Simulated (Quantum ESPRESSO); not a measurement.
GaHO2, 8 atoms in the cell. Symmetry: Pmn2_1, No. 31, orthorhombic system. The conventional cell has a = 2.965 Å, b = 4.334 Å, c = 4.900 Å, α = 90.00°, β = 90.00°, γ = 90.00°. Ga (site symmetry m) has 6 O at 1.94 to 2.11 Å as nearest neighbours. Around O (site symmetry m) lie 1 H at 1.53 Å. O (site symmetry m) is surrounded by 1 H at 1.02 Å. Around H (site symmetry m) lie 1 O at 1.02 Å. The cell comes from a database or a generator and needn't be the stable form of this composition.

| Quantity | Value |
| --- | --- |
| Program | Quantum ESPRESSO 7.5 |
| Task | phonons |
| Functional | RPBE |
| Potentials or basis | PseudoDojo 0.4.1 SR PBE standard |
| Cutoff | 1143 eV |
| Density cutoff | 4572 eV |
| k mesh | 4 × 2 × 2, shifted |
| Occupations | fermi-dirac, width 0.05 eV |
| Spin | no spin polarisation |
| Mixing beta | 0.5 |
| Most SCF iterations | 120 |
| SCF threshold | 1.6e-09 Ry |

Potentials or basis: PseudoDojo 0.4.1 SR PBE standard.

Command:

```console
$ OMP_NUM_THREADS=1 pw.x -in pw.in > pw.out
$ OMP_NUM_THREADS=1 pw.x -in relax.in > relax.out
$ OMP_NUM_THREADS=1 pw.x -in scf2.in > scf2.out
$ OMP_NUM_THREADS=1 ph.x -in ph.in > ph.out
$ OMP_NUM_THREADS=1 dynmat.x -in dynmat.in > dynmat.out
$ OMP_NUM_THREADS=1 dynmat.x -in dynmat_lo.in > dynmat_lo.out
```

Hardware: 1 thread of Intel(R) Xeon(R) Platinum 8488C (Sapphire Rapids), with other jobs on the host.

Estimate the wall time of this run.

It took 8.7 min on 1 thread of Intel(R) Xeon(R) Platinum 8488C (Sapphire Rapids) (shared host), peak memory 0.13 GiB. Counts: scf iterations 98, k pools 1, bands 36, ion steps 14, k points 2, g dense 44221.
